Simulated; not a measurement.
# TiSeS (P3m1): further runs

Runs on TiSeS. Level: PBEsol. Tasks: band structure.

Program: an electronic-structure code. These are calculated values, not measurements. Logs are shortened: lines on timing, memory, paths and dates and some standing lists are left out, and cuts for length are marked.

## 1. Starting point

It takes space group P3m1 (No. 156, trigonal). Conventional cell: a = 3.488 Å, b = 3.488 Å, c = 6.182 Å, α = 90.00°, β = 90.00°, γ = 120.00°. Around Se (site symmetry 3m) lie 3 Ti at 2.57 Å. Ti (site symmetry 3m) is surrounded by 3 S at 2.41 Å and 3 Se at 2.57 Å. Around S (site symmetry 3m) lie 3 Ti at 2.41 Å.

The cell comes from a database or a generator and needn't be the stable form of this composition.

## 2. Band structure, PBEsol

input.yaml

```yaml
crystal:
  lattice:
    - [3.4882679803, 0.0, 0.0]
    - [-1.7441339901, 3.0209286861, 0.0]
    - [0.0, 0.0, 6.18189375]
  atoms:
    - { symbol: Se, position: [0.6666666667, 0.3333333333, 0.24321068] }
    - { symbol: Ti, position: [0.3333333333, 0.6666666667, 0.9859768] }
    - { symbol: S, position: [0.0, 0.0, 0.77081351] }
kpoints:
  mp_grid: { grid: [9, 9, 5] }
  band_path:
    path:
      - [0.0, 0.0, 0.0]
      - [0.5, 0.0, 0.0]
      - [0.3333333333, 0.3333333333, 0.0]
      - [0.0, 0.0, 0.0]
      - [0.0, 0.0, 0.5]
      - [0.5, 0.0, 0.5]
      - [0.3333333333, 0.3333333333, 0.5]
      - [0.0, 0.0, 0.5]
    npoints: 12
scf:
  occupations: { method: fermi_dirac, width: 0.05 }
hamiltonian:
  xc: pbesol
  pseudopotentials: { kind: all_electron, datasets: crystal }
output:
  forces: true
  stress: true
  eigenvalues: true
```

Potentials or basis: all-electron PAW datasets made for the crystal.

Command:

```bash
dft run input.yaml --threads 2 --pin off --max-ram 8192MiB --backend cpu --events-out ev --progress --plain --runs-dir out
```

Log:

```text
Warning: RAYON_NUM_THREADS=2 ignored (pool sized by the plan → 2); use --threads N
hamiltonian.pseudopotentials.datasets: crystal makes datasets for this crystal and solves the spheres of its atoms anew in each pass: cutoff 320.0 eV, the density's 1280.0 eV; for an error of 0.50 meV an atom under PBE, 1.5 meV for the cell; an energy difference from a run of another recipe may be off by several times the error for the cell, under r2SCAN by more, where some 0.1 meV an atom stays at smaller errors; S in spheres of 1.222 Å, 6 of its electrons in bands; Ti in spheres of 1.185 Å, 12 of its electrons in bands; Se in spheres of 1.376 Å, 16 of its electrons in bands
Engine: dft, aarch64-unknown-linux-gnu
Pseudopotentials: kind: all_electron
Pseudopotential: Se, paw, valence charge 16, recommended cutoff 320 eV (normal), crystal/all_electron/pbesol/scalar/gaussian/Se, Koelling and Harmon's equation, gaussian nucleus
Pseudopotential: Ti, paw, valence charge 12, recommended cutoff 320 eV (normal), crystal/all_electron/pbesol/scalar/gaussian/Ti, Koelling and Harmon's equation, gaussian nucleus
Pseudopotential: S, paw, valence charge 6, recommended cutoff 320 eV (normal), crystal/all_electron/pbesol/scalar/gaussian/S, Koelling and Harmon's equation, gaussian nucleus
Functional definition: PBEsol
  exchange = pbesol_x
  correlation = pbesol_c
Crystal: 3 atoms, lattice volume = 65.144 Å³
Basis set: ecut = 320 eV, 859 PW (Γ), exchange–correlation on 48×48×80 points (8 copies of the dense FFT grid, shifted against one another)
Bands: 21, of which v1, the nominal top of the filled ones, is band 17 counted from 1 (16 counted from 0)
Symmetry: 6 space group operations
Space group: P3m1 (ITA 156), of the structure as read, at distance tolerance 4.0e-5 Å
k-points: 50 of 405 (time reversal used)
Non-local potential: Se, projectors of the file, l = 0: 1, l = 1: 1, l = 2: 3
Non-local potential: Ti, projectors of the file, l = 0: 2, l = 1: 2, l = 2: 2
Non-local potential: S, projectors of the file, l = 0: 1, l = 1: 1, l = 2: 2
PAW form: soft (Blöchl's): semilocal exchange-correlation on the pseudo side does not see the compensation charge
PAW one-centre angular grid: Se, 590 points (default); XC on its mesh's 1903 points in the sphere
PAW one-centre angular grid: Ti, 590 points (default); XC on its mesh's 1901 points in the sphere
PAW one-centre angular grid: S, 110 points (default); XC on its mesh's 1949 points in the sphere
Initial density: superposition of atomic densities (neutral atoms: chi_scale 0, normalization atom)
Initial wavefunctions: pseudopotential atomic-orbital guess
Functional: x = pbesol(κ = 0.804, μ = 0.12345679012345678), c = pbesol(β = 0.046)
iter 1 solved again at ethr=9.16e-3 eV; its pass at ethr=1.00e-1 eV (dr2=3.11e0 eV) is discarded
SCF iter   1: F=—  HF=-100138.268824 eV  |F-HF|=—  |Δ(HF+E_count)|=         —  Δρ=6.16e-2  dr2=3.02e0  ethr=9.16e-3  ⟨swp⟩=2.7  Hψ=5212  notcnv=0
preconditioner: auto → Resta (q_TF=auto, 2.448 Å⁻¹)  ε∞=6.9  [insulator: Δε(μ)=0.276 eV  Ē_g=7.581 eV  σ=0.050 eV  W_gap=0.88  n_scr=22 (ndim 8)  ℏωp=18.4 eV  f_vac=0.022  D(μ)=0.08/eV (n_scr^D=0)  ε∞_Penn≈6.9]
SCF iter   2: F=—  HF=-100137.827709 eV  |F-HF|=—  |Δ(HF+E_count)|=   4.41e-1  Δρ=3.23e-2  dr2=1.63e0  ethr=8.88e-3  ⟨swp⟩=4.0  Hψ=2629  notcnv=0  defer=1
preconditioner: auto → LDOS  [metal: Δε(μ)=0.060 eV  Ē_g=6.624 eV  σ=0.050 eV  W_gap=0.29  n_scr=22 (ndim 8)  ℏωp=18.4 eV  f_vac=0.025  D(μ)=0.74/eV (n_scr^D=2)  β→1.0]
SCF iter   3: F=—  HF=-100137.761602 eV  |F-HF|=—  |Δ(HF+E_count)|=   6.61e-2  Δρ=2.21e-2  dr2=1.02e0  ethr=4.80e-3  ⟨swp⟩=4.0  Hψ=2731  notcnv=0  defer=2
SCF iter   4: F=—  HF=-100137.626095 eV  |F-HF|=—  |Δ(HF+E_count)|=   1.36e-1  Δρ=8.43e-3  dr2=1.05e-1  ethr=2.99e-3  ⟨swp⟩=2.7  Hψ=2150  notcnv=0  defer=1
iter 5 solved again at ethr=8.08e-6 eV; its pass at ethr=3.10e-4 eV (dr2=2.75e-3 eV) is discarded
SCF iter   5: F=—  HF=-100137.627744 eV  |F-HF|=—  |Δ(HF+E_count)|=   1.65e-3  Δρ=1.81e-3  dr2=3.00e-3  ethr=8.08e-6  ⟨swp⟩=3.0  Hψ=5431  notcnv=0  defer=1
SCF iter   6: F=—  HF=-100137.627727 eV  |F-HF|=—  |Δ(HF+E_count)|=   1.72e-5  Δρ=9.54e-4  dr2=1.05e-3  ethr=8.08e-6  ⟨swp⟩=3.1  Hψ=2003  notcnv=0  defer=1
SCF iter   7: F=—  HF=-100137.627681 eV  |F-HF|=—  |Δ(HF+E_count)|=   4.58e-5  Δρ=4.48e-4  dr2=2.30e-4  ethr=3.08e-6  ⟨swp⟩=3.1  Hψ=2044  notcnv=0  defer=1
SCF iter   8: F=—  HF=-100137.627670 eV  |F-HF|=—  |Δ(HF+E_count)|=   1.10e-5  Δρ=9.36e-5  dr2=1.38e-5  ethr=6.77e-7  ⟨swp⟩=3.8  Hψ=2208  notcnv=0  defer=1
SCF iter   9: F=—  HF=-100137.627673 eV  |F-HF|=—  |Δ(HF+E_count)|=   3.32e-6  Δρ=9.42e-5  dr2=9.78e-6  ethr=4.07e-8  ⟨swp⟩=4.1  Hψ=2448  notcnv=0
SCF iter  10: F=—  HF=-100137.627672 eV  |F-HF|=—  |Δ(HF+E_count)|=   1.18e-6  Δρ=2.58e-5  dr2=7.26e-7  ethr=2.88e-8  ⟨swp⟩=3.1  Hψ=1986  notcnv=0
SCF iter  11: F=—  HF=-100137.627672 eV  |F-HF|=—  |Δ(HF+E_count)|=   1.92e-7  Δρ=1.34e-5  dr2=2.18e-7  ethr=2.13e-9  ⟨swp⟩=4.2  Hψ=2475  notcnv=0
SCF iter  12: F=-100137.627672 eV  HF=-100137.627672 eV  |F-HF|=3.40e-8  |Δ(HF+E_count)|=   1.79e-8  Δρ=5.09e-6  dr2=3.83e-8  ethr=6.41e-10  ⟨swp⟩=2.3  Hψ=1947  notcnv=0
SCF 1 converged in 12 iterations: F = -100137.627671 eV  dr2 = 3.83e-8
  Residual-converged pass: ⟨swp⟩=4.3  Hψ=3181  notcnv=0  max |occ|·‖R‖ = 6.4e-6 eV (tolerance 6.5e-6 eV)  dr2=2.90e-8  dr2_onsite=6.41e-9  max |Δocc| = 2.9e-9
NSCF: frozen V_eff on 85 k-points
SCF converged after 12 iterations
Free energy (F): -100137.627671 eV
Harris-Foulkes:  -100137.627671 eV  (|F-HF|=3.40e-8)
Internal energy: -100137.622793 eV  (E = F + TS)
E sigma→0 (E₀):  -100137.625232 eV
Entropy (-TS):   -0.004879 eV (-1.626 meV/atom)
Past the cutoff: the bands carry plane waves up to 1.75 times it, of which those up to 1.5 times it add -0.000439 eV an atom, each by itself; the spheres take 0.000297 eV an atom off the energy for waves past 1.75 times it
By the cutoff:   a pressure is off by up to 0.007 GPa (1.2 times the spheres' own share and the shells' term, over an atom's volume, and 0.004 GPa: a bound that held against runs at twice the plane waves)
Past the cutoffs: a stress includes 0.0019 GPa for waves and charges beyond them, in addition to the slope of what the spheres take
In the spheres:  the bands' charges fall short by 9.2e-8 e at most (sound up to 1e-3)
Fermi energy:    8.455536 eV
--- Per-component energies (eV) ---
  E_band       = -585.967299
  E_kinetic    = 409.981691
  E_local      = -3264.564247  (includes V_loc(G=0)·N_el)
  E_nonlocal   = -1511.445793
  E_hartree    = 1578.009212
  E_xc         = -210.110319
  E_vxc        = -274.057766  (∫ρ·V_xc dr)
  E_paw        = -103488.718984  (= ΣΔE_a)
  E_vpaw       = -8125.862025  (= ΣTr[D̂ρ^β])
  E_ewald      = -2674.736048
  E_smearing   = -0.004879  (= −TS)
  E_closure    = 9023.961695  (closes the sum)
  Σ components = -100137.627671   (vs F -100137.627671, Δ=0.00e0)
  The terms above E_closure are by the made datasets' own strengths, without shells solved beside the bands.
--- Forces (eV/Å), atoms counted from 1 ---
  atom   1  Se    -0.00000000     0.00000000     0.03367725
  atom   2  Ti    -0.00000000    -0.00000000    -0.15324534
  atom   3  S      0.00000000    -0.00000000     0.11963904
  max |Σ_I F_I| component: 7.09e-5 eV/Å
--- Stress (GPa, compression-positive) ---
       -3.562547       0.000000      -0.000000
        0.000000      -3.562547      -0.000000
       -0.000000      -0.000000      -1.145924
  P = ⅓ Tr σ = -2.7570 GPa (-27.570 kbar)
--- Band table (eV; the first three rows and the last of 50) ---
  k-point 0: bands = ["-48.9572", "-38.7589", "-38.7589", "-38.7329", "-38.7329", "-38.7204", "-25.2924", "-25.2700", "-25.2700", "-5.3363", "-3.9705", "3.3125", "5.6820", "5.6820", "7.9868", "8.7733", "8.7733", "8.8491", "8.8491", "9.3382"]
  k-point 1: bands = ["-48.9572", "-38.7589", "-38.7589", "-38.7329", "-38.7329", "-38.7204", "-25.2924", "-25.2700", "-25.2700", "-5.2807", "-4.0650", "3.5831", "5.6884", "5.6884", "7.3536", "8.7413", "8.7413", "8.8469", "8.8469", "9.5519"]
  k-point 2: bands = ["-48.9572", "-38.7589", "-38.7589", "-38.7329", "-38.7329", "-38.7204", "-25.2924", "-25.2700", "-25.2700", "-5.1702", "-4.2362", "4.1842", "5.6987", "5.6987", "6.3730", "8.6919", "8.6919", "8.8421", "8.8421", "9.7184"]
  k-point 49: bands = ["-48.9471", "-38.7576", "-38.7576", "-38.7335", "-38.7331", "-38.7193", "-25.3452", "-25.3416", "-25.2675", "-3.6462", "-3.5601", "4.0732", "4.2686", "4.4386", "5.5617", "6.1876", "6.2246", "9.4596", "9.7547", "9.8634"]
```

Wall time 55 s (2 threads of Arm Neoverse N1, shared host); peak memory 0.77 GiB.

Results:

| Quantity | Value |
| --- | --- |
| Free energy | -100137.6277 eV |
| Pressure | -2.8 GPa |
| Largest force | 0.153 eV/Å |
| Band gap along the path | none (metal or under the smearing width) |

Forces in eV/Å, atoms in the order of the input:
```
Se   0.000  0.000  0.034
Ti   0.000  0.000 -0.153
S    0.000  0.000  0.120
```

Stress tensor (GPa, compression positive):
```
-3.56  0.00  0.00
 0.00 -3.56  0.00
 0.00  0.00 -1.15
```

Levels at the corners of the path, in eV from the Fermi level:
```tsv
point	band 15	band 16	band 17	band 18	band 19	band 20
Γ	-0.47	0.32	0.32	0.39	0.39	0.88
M	-2.71	-2.38	-1.31	0.13	1.35	1.70
K	-2.65	-2.54	-2.41	1.01	1.45	1.67
Γ	-0.47	0.32	0.32	0.39	0.39	0.88
A	-2.29	0.23	0.23	0.39	0.39	1.28
L	-2.78	-1.53	-1.16	-0.06	1.35	1.67
H	-2.94	-2.23	-2.21	1.00	1.29	1.38
A	-2.29	0.23	0.23	0.39	0.39	1.28
```

Caveat: this functional lacks dispersion, which binds the layers, so the pressure and a relaxed spacing across them are unreliable.

## 3. Band structure, PBEsol

input.yaml, as its differences from that of step 2:

```diff
@@ -26,3 +26,6 @@
   xc: pbesol
-  pseudopotentials: { kind: all_electron, datasets: crystal }
+  pseudopotentials:
+    kind: all_electron
+    lapw: { basis_error: 0.002 }
+    dirac_shells: { S: ["2p"], Se: ["3p"], Ti: ["2p"] }
 output:
```

Potentials or basis: all-electron LAPW, inner shells corrected to Dirac's equation.

Command:

```bash
dft run input.yaml --threads 2 --pin off --max-ram 8192MiB --backend cpu --events-out ev --progress --plain --runs-dir out
```

Wall time 38 s (2 threads of Arm Neoverse N1, shared host); peak memory 0.4 GiB.

It converged, with:

- Free energy: -100141.8335 eV
- Pressure: -2.8 GPa
- Largest force: 0.153 eV/Å
- Band gap along the path: none (metal or under the smearing width)

Forces in eV/Å, atoms in the order of the input:
```
Se   0.000  0.000  0.033
Ti   0.000  0.000 -0.153
S    0.000  0.000  0.120
```

Stress tensor (GPa, compression positive):
```
-3.56  0.00  0.00
 0.00 -3.56  0.00
 0.00  0.00 -1.14
```

Levels at the corners of the path, in eV from the Fermi level:
```
point  band 21  band 22  band 23  band 24  band 25  band 26  band 27  band 28  band 29  band 30
    Γ    -2.77    -2.77    -0.47     0.32     0.32     0.39     0.39     0.88     3.50     3.50
    M    -3.94    -2.91    -2.71    -2.38    -1.31     0.13     1.35     1.70     3.45     3.62
    K    -4.24    -3.95    -2.65    -2.54    -2.41     1.01     1.45     1.67     2.69     2.93
    Γ    -2.77    -2.77    -0.47     0.32     0.32     0.39     0.39     0.88     3.50     3.50
    A    -2.76    -2.76    -2.29     0.23     0.23     0.39     0.39     1.28     3.66     3.66
    L    -4.38    -2.79    -2.78    -1.53    -1.16    -0.06     1.35     1.67     3.34     3.88
    H    -4.21    -3.99    -2.94    -2.23    -2.21     1.00     1.29     1.38     3.11     3.57
    A    -2.76    -2.76    -2.29     0.23     0.23     0.39     0.39     1.28     3.66     3.66
```

Caveat: this functional lacks dispersion, which binds the layers, so the pressure and a relaxed spacing across them are unreliable.
